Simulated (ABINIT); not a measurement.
Input of an ABINIT 10.8.3 (patched build) run:

File run.abi:

```
# Pseudopotentials
pp_dirpath "./"
pseudos "Sm.GGA_PBE-JTH.xml, Sb.GGA_PBE-JTH.xml"

# Structure
acell 8.37554077 8.37554077 8.37554077
rprim
     0.0000000000     0.7071067812     0.7071067812
     0.7071067812     0.0000000000     0.7071067812
     0.7071067812     0.7071067812     0.0000000000
ntypat 2
znucl 62 51
natom 2
typat 1 2
xred
     0.5000000000     0.5000000000     0.5000000000
     0.0000000000     0.0000000000     0.0000000000

# Plane-wave basis
ecut 25.0
pawecutdg 47.0

# k points
kptopt 1
ngkpt 6 6 6
nshiftk 1
shiftk 0.0 0.0 0.0

# Exchange and correlation
ixc 11

# Bands and occupations
nband 24
occopt 3
tsmear 0.05 eV

# Spin
nsppol 2
spinat
     0.0000000000     0.0000000000     5.0000000000
     0.0000000000     0.0000000000     0.0000000000

# SCF cycle
nstep 100
tolvrs 1.0e-9

# Output
iomode 3
prtwf 0
prtden 0
prteig 0
prtebands 0
enunit 1
```

Potentials or basis: JTH PAW PBE v2.0.

Run with:

```console
$ abinit run.abi > log 2>&1
```

Question: Estimate the site moments.

Answer: Sm +5.37; Sb -0.08 μB.

Question: What does it give for the pressure?

Answer: 3.5 GPa.

Question: Predict the net moment.

Answer: 5.37 μB per cell.

Question: Predict the band gap on the k mesh.

Answer: None (metal or under the smearing width).

Caveat: the magnetic or orbital state may not be the lowest; spin-orbit coupling is left out, which moves the levels of the heavy elements; without U or exact exchange the f levels are misplaced, which can close gaps and shift moments and volumes. The state reached can hang on the start; a lower one may exist.

Time and hardware: the PBE single point behind this (2 atoms in its input) took 3.3 min on one thread of Arm Neoverse V2. The host was shared, so the time is rough.
